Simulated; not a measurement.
# MgF2: stress in a strained cell

MgF2 is deformed so: equal xx and yy strain of +2 %. What stress and forces result, by LAPW, PAW and all-electron datasets made for the crystal?

Program: an electronic-structure code. Level of theory: DFT LDA, scalar-relativistic. These are calculated values, not measurements.

### 1 Starting point

Symmetry: P4_2/mnm, No. 136, tetragonal system. The conventional cell has a = 4.621 Å, b = 4.621 Å, c = 3.016 Å, α = 90.00°, β = 90.00°, γ = 90.00°. Mg (site symmetry mmm) is surrounded by 6 F at 1.98 Å. F (site symmetry m2m) is surrounded by 3 Mg at 1.98 Å.

Coordinates:

```cif
data_structure
_symmetry_space_group_name_H-M 'P4_2/mnm'
_symmetry_Int_Tables_number 136
_cell_length_a 4.6213
_cell_length_b 4.6213
_cell_length_c 3.0159
_cell_angle_alpha 90.000
_cell_angle_beta 90.000
_cell_angle_gamma 90.000
_cell_volume 64.41
loop_
_atom_site_label
_atom_site_type_symbol
_atom_site_symmetry_multiplicity
_atom_site_Wyckoff_symbol
_atom_site_fract_x
_atom_site_fract_y
_atom_site_fract_z
_atom_site_occupancy
Mg1 Mg 2 a 0.00000 0.00000 0.00000 1
F1 F 4 f 0.30280 0.30280 0.00000 1
```

The file gives the conventional cell by its symmetry; the runs use the cell typed in the input.

Atoms are numbered in the order of the input: Mg1, Mg2, F3, F4, F5, F6.

### 2 The deformed structure

Space group P4_2/mnm before, P4_2/mnm after.

### 3 Full-potential LAPW

Input file input.yaml:

```yaml
crystal:
  lattice:
    - [4.713726, 0.0, 0.0]
    - [0.0, 4.713726, 0.0]
    - [0.0, 0.0, 3.0159]
  atoms:
    - { symbol: Mg, position: [0.0, 0.0, 0.0] }
    - { symbol: Mg, position: [0.5, 0.5, 0.5] }
    - { symbol: F, position: [0.3028, 0.3028, 0.0] }
    - { symbol: F, position: [0.1972, 0.8028, 0.5] }
    - { symbol: F, position: [0.6972, 0.6972, 0.0] }
    - { symbol: F, position: [0.8028, 0.1972, 0.5] }
kpoints:
  mp_grid: { grid: [5, 5, 7] }
  band_path:
    path:
      - [0.0, 0.0, 0.0]
      - [0.0, 0.5, 0.0]
      - [0.5, 0.5, 0.0]
      - [0.0, 0.0, 0.0]
      - [0.0, 0.0, 0.5]
      - [0.0, 0.5, 0.5]
      - [0.5, 0.5, 0.5]
      - [0.0, 0.0, 0.5]
      - [0.0, 0.5, 0.0]
    npoints: 5
scf:
  occupations: { method: fermi_dirac, width: 0.02 }
hamiltonian:
  xc: lda
  pseudopotentials: { kind: all_electron, lapw: { basis_error: 0.001 } }
output:
  forces: true
  stress: true
  eigenvalues: true
```

Started as:

```console
$ dft run input.yaml --threads 2 --pin off --max-ram 8192MiB --backend cpu --events-out ev --progress --plain --runs-dir out
```

What it wrote:

```text
LAPW: plane waves up to 9.710 Å⁻¹, error target 1.0e-3 eV per atom; small_component_spin mean_spin; F in spheres of 0.989 Å, 7 of its electrons in bands, Dirac shells []; Mg in spheres of 1.012 Å, 10 of its electrons in bands, Dirac shells []
Engine: dft
Pseudopotentials: kind: all_electron
Pseudopotential: Mg, LAPW, valence charge 10, Koelling and Harmon's equation, gaussian nucleus
Pseudopotential: F, LAPW, valence charge 7, Koelling and Harmon's equation, gaussian nucleus
Functional definition: SPW92
  exchange = slater_x
  correlation = pw_c
Crystal: 6 atoms, lattice volume = 67.011 Å³
Basis set: ecut = 359.2058977040741 eV, 1057 PW (Γ), exchange–correlation at level 2
Bands: 30, of which v1, the nominal top of the filled ones, is band 24 counted from 1 (23 counted from 0)
Symmetry: 16 space group operations
Space group: P42/mnm (ITA 136), of the structure as read, at distance tolerance 4.1e-5 Å
k-points: 24 of 175
Non-local potential: Mg, projectors of the file, none
Non-local potential: F, projectors of the file, none
Initial density: superposition of atomic densities (chi_scale 0.1, normalization cell, long waves kept (reshape's long-wave potential 0.01 eV rms))
Initial wavefunctions: plane waves of lowest kinetic energy (no species holds an atomic orbital)
Functional: x = slater, c = lda
iter 1 solved again at ethr=6.12e-3 eV; its pass at ethr=1.00e-1 eV (dr2=2.94e0 eV) is discarded
SCF iter   1: F=—  HF=-21688.229236 eV  |F-HF|=—  |Δ(HF+E_count)|=         —  Δρ=6.68e-2  dr2=2.94e0  ethr=6.12e-3  ⟨swp⟩=2.0  Hψ=4697  notcnv=0
preconditioner: auto → Resta (q_TF=auto, 2.581 Å⁻¹)  ε∞=2.6  [insulator: Δε(μ)=8.401 eV  Ē_g=20.463 eV  σ=0.020 eV  W_gap=1.00  n_scr=18 (ndim 8)  ℏωp=25.7 eV  f_vac=0.000  D(μ)=0.00/eV (n_scr^D=0)  ε∞_Penn≈2.6]
iter 2 solved again at ethr=3.15e-4 eV; its pass at ethr=6.12e-3 eV (dr2=1.51e-1 eV) is discarded
SCF iter   2: F=—  HF=-21685.957882 eV  |F-HF|=—  |Δ(HF+E_count)|=    2.27e0  Δρ=1.54e-2  dr2=1.51e-1  ethr=3.15e-4  ⟨swp⟩=2.2  Hψ=3872  notcnv=0  defer=1
SCF iter   3: F=—  HF=-21685.777575 eV  |F-HF|=—  |Δ(HF+E_count)|=   1.80e-1  Δρ=1.67e-2  dr2=2.04e-1  ethr=3.14e-4  ⟨swp⟩=3.0  Hψ=2237  notcnv=0
SCF iter   4: F=—  HF=-21685.742436 eV  |F-HF|=—  |Δ(HF+E_count)|=   3.51e-2  Δρ=2.85e-3  dr2=5.92e-3  ethr=3.14e-4  ⟨swp⟩=2.0  Hψ=2160  notcnv=0
SCF iter   5: F=—  HF=-21685.741829 eV  |F-HF|=—  |Δ(HF+E_count)|=   6.07e-4  Δρ=5.42e-4  dr2=2.29e-4  ethr=1.23e-5  ⟨swp⟩=2.0  Hψ=2161  notcnv=0
SCF iter   6: F=—  HF=-21685.741811 eV  |F-HF|=—  |Δ(HF+E_count)|=   1.83e-5  Δρ=4.01e-5  dr2=1.35e-6  ethr=4.76e-7  ⟨swp⟩=2.0  Hψ=2016  notcnv=0
SCF iter   7: F=-21685.741811 eV  HF=-21685.741811 eV  |F-HF|=5.73e-8  |Δ(HF+E_count)|=   1.83e-7  Δρ=5.08e-6  dr2=2.33e-8  ethr=2.81e-9  ⟨swp⟩=2.2  Hψ=2025  notcnv=0
SCF 1 converged in 7 iterations: F = -21685.741811 eV  dr2 = 2.33e-8
NSCF: frozen V_eff on 41 k-points
SCF converged after 7 iterations
Free energy (F): -21685.741811 eV
Harris-Foulkes:  -21685.741811 eV  (|F-HF|=5.73e-8)
Internal energy: -21685.741811 eV  (E = F + TS)
E sigma→0 (E₀):  -21685.741811 eV
Fermi energy:    4.924143 eV
--- Per-component energies (eV) ---
  E_band       = -850.743991
  E_kinetic    = 21652.171625
  E_xc         = -1926.308925
  E_electrostatic = -41411.604511  (all electrons and nuclei)
  E_smearing   = -0.000000  (= −TS)
  E_closure    = 0.000000  (closes the sum)
  E_atoms      = -21651.222390  (free atoms, spherical and without spin; not in F)
  Σ components = -21685.741811   (vs F -21685.741811, Δ=0.00e0)
  Basis errors (estimates in eV, not in F): energy 4.3e-4 per atom: plane waves 3.9e-4 (2.3e-4 summed), levels above the bands 2.6e-248, relativity 5.8e-9, radial functions 4.0e-5, core shells 5.6e-7; eigenvalues (radial functions only) 5.4e-6; not estimated: angular momenta, meshes, grids; target (lapw.basis_error) 1.0e-3; muffin-tin radii F 0.989 Å, Mg 1.012 Å
--- Forces (eV/Å), atoms counted from 1 ---
  atom   1  Mg     0.00000000    -0.00000000     0.00000000
  atom   2  Mg     0.00000000     0.00000000     0.00000000
  atom   3  F      0.05878712     0.05878712     0.00000000
  atom   4  F     -0.05878712     0.05878712     0.00000000
  atom   5  F     -0.05878712    -0.05878712     0.00000000
  atom   6  F      0.05878712    -0.05878712     0.00000000
  max |Σ_I F_I| component: 6.94e-18 eV/Å
--- Stress (GPa, compression-positive) ---
       -7.401202       0.000000       0.000000
        0.000000      -7.401202       0.000000
        0.000000       0.000000      -4.407973
  P = ⅓ Tr σ = -6.4035 GPa (-64.035 kbar)
--- Band table (eV; the first three rows and the last of 24) ---
  k-point 0: bands = ["-68.4516", "-68.4508", "-35.8941", "-35.8941", "-35.8762", "-35.8760", "-35.8760", "-35.8732", "-18.6919", "-17.8905", "-17.8905", "-17.8117", "-2.5072", "-0.8876", "-0.5477", "-0.5477", "-0.2541", "-0.1538", "0.4470", "0.4470", "0.9122", "1.2589", "1.2589", "1.6073", "8.2400", "13.3588", "13.3588", "15.0116", "15.3966", "16.5117"]
  k-point 1: bands = ["-68.4510", "-68.4503", "-35.8917", "-35.8917", "-35.8855", "-35.8829", "-35.8756", "-35.8756", "-18.6132", "-17.8758", "-17.8758", "-17.8149", "-2.3714", "-0.7456", "-0.4797", "-0.4797", "-0.3772", "-0.3219", "0.2445", "0.2445", "0.5119", "1.1951", "1.1951", "1.5159", "8.8536", "13.8194", "13.8194", "15.2699", "15.4422", "16.4347"]
  k-point 2: bands = ["-68.4497", "-68.4492", "-35.9064", "-35.9046", "-35.8859", "-35.8859", "-35.8752", "-35.8752", "-18.4087", "-17.8478", "-17.8425", "-17.8425", "-2.0124", "-0.8036", "-0.5973", "-0.4064", "-0.4064", "-0.3519", "-0.2293", "-0.0622", "-0.0622", "1.0164", "1.0164", "1.2350", "10.3157", "14.9016", "14.9016", "15.1818", "15.6236", "16.3738"]
  k-point 23: bands = ["-68.4484", "-68.4484", "-35.9228", "-35.9225", "-35.8803", "-35.8800", "-35.8760", "-35.8760", "-18.0278", "-18.0035", "-17.8560", "-17.8511", "-2.0595", "-2.0058", "-1.3066", "-1.3013", "-0.2332", "0.0691", "0.1332", "0.3628", "0.9037", "0.9620", "1.0508", "1.0925", "13.4976", "14.1637", "14.3627", "14.6842", "15.9054", "16.0334"]
```

Run time: 14 s. Hardware: 2 threads of Arm Neoverse V2, shared host; peak memory 0.4 GiB.

Result: pressure -6.40 GPa; gap 6.63 eV, direct at Γ; largest force 0.083 eV/Å.

### 4 PAW with frozen cores

Input file input.yaml:

```yaml
crystal:
  lattice:
    - [4.713726, 0.0, 0.0]
    - [0.0, 4.713726, 0.0]
    - [0.0, 0.0, 3.0159]
  atoms:
    - { symbol: Mg, position: [0.0, 0.0, 0.0] }
    - { symbol: Mg, position: [0.5, 0.5, 0.5] }
    - { symbol: F, position: [0.3028, 0.3028, 0.0] }
    - { symbol: F, position: [0.1972, 0.8028, 0.5] }
    - { symbol: F, position: [0.6972, 0.6972, 0.0] }
    - { symbol: F, position: [0.8028, 0.1972, 0.5] }
kpoints:
  mp_grid: { grid: [5, 5, 7] }
scf:
  occupations: { method: fermi_dirac, width: 0.02 }
hamiltonian:
  xc: lda
  pseudopotentials: { kind: paw }
output:
  forces: true
  stress: true
  eigenvalues: true
  efg: { contact_densities: true }
```

Started as:

```console
$ dft run input.yaml --threads 2 --pin off --max-ram 8192MiB --backend cpu --events-out ev --progress --plain --runs-dir out
```

What it wrote:

```text
Engine: dft
Pseudopotentials: kind: paw
Pseudopotential: Mg, paw, valence charge 10, recommended cutoff 420 eV (normal)
Pseudopotential: F, paw, valence charge 7, recommended cutoff 420 eV (normal)
Functional definition: SPW92
  exchange = slater_x
  correlation = pw_c
Crystal: 6 atoms, lattice volume = 67.011 Å³
Basis set: ecut = 420 eV, 1299 PW (Γ)
Bands: 30, of which v1, the nominal top of the filled ones, is band 24 counted from 1 (23 counted from 0)
Symmetry: 16 space group operations
Space group: P42/mnm (ITA 136), of the structure as read, at distance tolerance 4.1e-5 Å
k-points: 24 of 175
Non-local potential: Mg, projectors of the file, l = 0: 3, l = 1: 2, l = 2: 1
Non-local potential: F, projectors of the file, l = 0: 2, l = 1: 2, l = 2: 1
PAW form: soft (Blöchl's): semilocal exchange-correlation on the pseudo side does not see the compensation charge
PAW frozen core: Mg, regenerated for the run's functional, and the local potential with it (the file was generated under x = pbe(κ = 0.804, μ = 0.2195149727645171), c = pbe(β = 0.06672455060314922))
PAW frozen core: F, regenerated for the run's functional, and the local potential with it (the file was generated under x = pbe(κ = 0.804, μ = 0.2195149727645171), c = pbe(β = 0.06672455060314922))
PAW one-centre angular grid: Mg, 110 points (default); XC on 64 Gauss nodes
PAW one-centre angular grid: F, 110 points (default); XC on 64 Gauss nodes
Initial density: superposition of atomic densities (neutral atoms: chi_scale 0, normalization atom), corrected by the library's trained network
Initial wavefunctions: pseudopotential atomic-orbital guess
Functional: x = slater, c = lda
SCF iter   1: F=—  HF=-6988.645102 eV  |F-HF|=—  |Δ(HF+E_count)|=         —  Δρ=2.12e-2  dr2=2.07e-1  ethr=1.77e-3  ⟨swp⟩=6.0  Hψ=3333  notcnv=0
preconditioner: auto → Resta (q_TF=auto, 2.581 Å⁻¹)  ε∞=2.9  [insulator: Δε(μ)=6.390 eV  Ē_g=18.861 eV  σ=0.020 eV  W_gap=1.00  n_scr=18 (ndim 8)  ℏωp=25.7 eV  f_vac=0.099  D(μ)=0.00/eV (n_scr^D=0)  ε∞_Penn≈2.9]
SCF iter   2: F=—  HF=-6988.576003 eV  |F-HF|=—  |Δ(HF+E_count)|=   6.91e-2  Δρ=5.07e-3  dr2=4.78e-3  ethr=4.31e-4  ⟨swp⟩=2.1  Hψ=1311  notcnv=0  defer=39
SCF iter   3: F=—  HF=-6988.573778 eV  |F-HF|=—  |Δ(HF+E_count)|=   2.23e-3  Δρ=2.01e-3  dr2=1.50e-3  ethr=9.95e-6  ⟨swp⟩=2.0  Hψ=1316  notcnv=0  defer=15
automatic band count: iteration 3 solves 29 bands in place of 30: the levels show a gap, and the empty bands left out lie too high to hold charge; the band table lists the bands solved (type scf.n_extra_bands for more)
SCF iter   4: F=—  HF=-6988.573267 eV  |F-HF|=—  |Δ(HF+E_count)|=   5.11e-4  Δρ=3.91e-4  dr2=5.40e-5  ethr=3.13e-6  ⟨swp⟩=2.0  Hψ=1235  notcnv=0  defer=15
SCF iter   5: F=—  HF=-6988.573256 eV  |F-HF|=—  |Δ(HF+E_count)|=   1.11e-5  Δρ=5.04e-5  dr2=7.82e-7  ethr=1.12e-7  ⟨swp⟩=2.0  Hψ=1063  notcnv=0  defer=15
SCF iter   6: F=-6988.573256 eV  HF=-6988.573256 eV  |F-HF|=2.44e-9  |Δ(HF+E_count)|=   3.34e-7  Δρ=4.09e-6  dr2=9.43e-9  ethr=2.08e-10  ⟨swp⟩=7.7  Hψ=2877  notcnv=0
SCF 1 converged in 6 iterations: F = -6988.573256 eV  dr2 = 9.43e-9
SCF converged after 6 iterations
Free energy (F): -6988.573256 eV
Harris-Foulkes:  -6988.573256 eV  (|F-HF|=2.44e-9)
Internal energy: -6988.573256 eV  (E = F + TS)
E sigma→0 (E₀):  -6988.573256 eV
Fermi energy:    5.088195 eV
--- Per-component energies (eV) ---
  E_band       = -843.556889
  E_kinetic    = 978.779385
  E_local      = -5362.354202  (includes V_loc(G=0)·N_el)
  E_nonlocal   = 494.491814
  E_hartree    = 1926.470816
  E_xc         = -371.675807
  E_vxc        = -481.546205  (∫ρ·V_xc dr)
  E_paw        = -1293.259925  (= ΣΔE_a)
  E_vpaw       = -325.873198  (= ΣTr[D̂ρ^β])
  E_aug_tail   = 0.008169  (compensation charges beyond the density's cutoff)
  E_ewald      = -3361.787472
  E_core_change = 0.753966  (= ΣΔE_core)
  E_smearing   = -0.000000  (= −TS)
  E_closure    = 0.000000  (closes the sum)
  Σ components = -6988.573256   (vs F -6988.573256, Δ=0.00e0)
--- Forces (eV/Å), atoms counted from 1 ---
  atom   1  Mg     0.00000000    -0.00000000     0.00000000
  atom   2  Mg     0.00000000     0.00000000     0.00000000
  atom   3  F      0.06050534     0.06050534     0.00000000
  atom   4  F     -0.06050534     0.06050534     0.00000000
  atom   5  F     -0.06050534    -0.06050534     0.00000000
  atom   6  F      0.06050534    -0.06050534     0.00000000
  max |Σ_I F_I| component: 2.08e-17 eV/Å
--- Stress (GPa, compression-positive) ---
       -7.521635       0.000000       0.000000
        0.000000      -7.521635       0.000000
        0.000000       0.000000      -4.561439
  P = ⅓ Tr σ = -6.5349 GPa (-65.349 kbar)
--- PAW observables at the nuclei: V_zz in 10²¹ V/m², potentials from the cell's mean, atoms counted from 1 ---
  atom   1  Mg V_zz =    -0.431984   η = 0.3621   by run symmetry: allowed
            electrostatic potential = -1099.292326 V   contact ρ = 7712.391599 e/Å³
  atom   2  Mg V_zz =    -0.431984   η = 0.3621   by run symmetry: allowed
            electrostatic potential = -1099.292326 V   contact ρ = 7712.391599 e/Å³
  atom   3  F  V_zz =    -5.199610   η = 0.4784   by run symmetry: allowed
            electrostatic potential = -735.211347 V   contact ρ = 3083.289177 e/Å³
  atom   4  F  V_zz =    -5.199610   η = 0.4784   by run symmetry: allowed
            electrostatic potential = -735.211347 V   contact ρ = 3083.289177 e/Å³
  atom   5  F  V_zz =    -5.199610   η = 0.4784   by run symmetry: allowed
            electrostatic potential = -735.211347 V   contact ρ = 3083.289177 e/Å³
  atom   6  F  V_zz =    -5.199610   η = 0.4784   by run symmetry: allowed
            electrostatic potential = -735.211347 V   contact ρ = 3083.289177 e/Å³
--- Band table (eV; the first three rows and the last of 24) ---
  k-point 0: bands = ["-68.3070", "-68.3062", "-35.7574", "-35.7574", "-35.7390", "-35.7390", "-35.7383", "-35.7354", "-18.5399", "-17.7342", "-17.7342", "-17.6563", "-2.3525", "-0.7299", "-0.3934", "-0.3934", "-0.1000", "0.0005", "0.6024", "0.6024", "1.0657", "1.4130", "1.4130", "1.7635", "8.4119", "13.5228", "13.5228", "15.1629", "15.5517"]
  k-point 1: bands = ["-68.3064", "-68.3057", "-35.7550", "-35.7550", "-35.7476", "-35.7450", "-35.7387", "-35.7387", "-18.4606", "-17.7195", "-17.7195", "-17.6593", "-2.2170", "-0.5881", "-0.3253", "-0.3253", "-0.2227", "-0.1683", "0.3991", "0.3991", "0.6657", "1.3492", "1.3492", "1.6719", "9.0237", "13.9819", "13.9819", "15.4196", "15.5971"]
  k-point 2: bands = ["-68.3051", "-68.3046", "-35.7684", "-35.7667", "-35.7492", "-35.7492", "-35.7382", "-35.7382", "-18.2548", "-17.6917", "-17.6863", "-17.6863", "-1.8582", "-0.6483", "-0.4435", "-0.2513", "-0.2513", "-0.1946", "-0.0739", "0.0917", "0.0917", "1.1715", "1.1715", "1.3914", "10.4823", "15.0604", "15.0604", "15.3346", "15.7791"]
  k-point 23: bands = ["-68.3039", "-68.3039", "-35.7848", "-35.7845", "-35.7437", "-35.7434", "-35.7390", "-35.7390", "-17.8721", "-17.8476", "-17.7000", "-17.6950", "-1.9047", "-1.8511", "-1.1505", "-1.1452", "-0.0797", "0.2230", "0.2862", "0.5162", "1.0597", "1.1183", "1.2062", "1.2481", "13.6589", "14.3230", "14.5248", "14.8413", "16.0568"]
```

It took 1.3 s on 2 threads of Arm Neoverse V2, shared host; peak memory 0.33 GiB.

In short: pressure -6.53 GPa; gap on the k mesh 6.65 eV (an odd mesh misses the zone boundary); largest force 0.086 eV/Å; Vzz Mg1 -0.43 (η = 0.36), F3 -5.20 (η = 0.48) (10²¹ V/m²).

(Continued in part 2 of 2.)
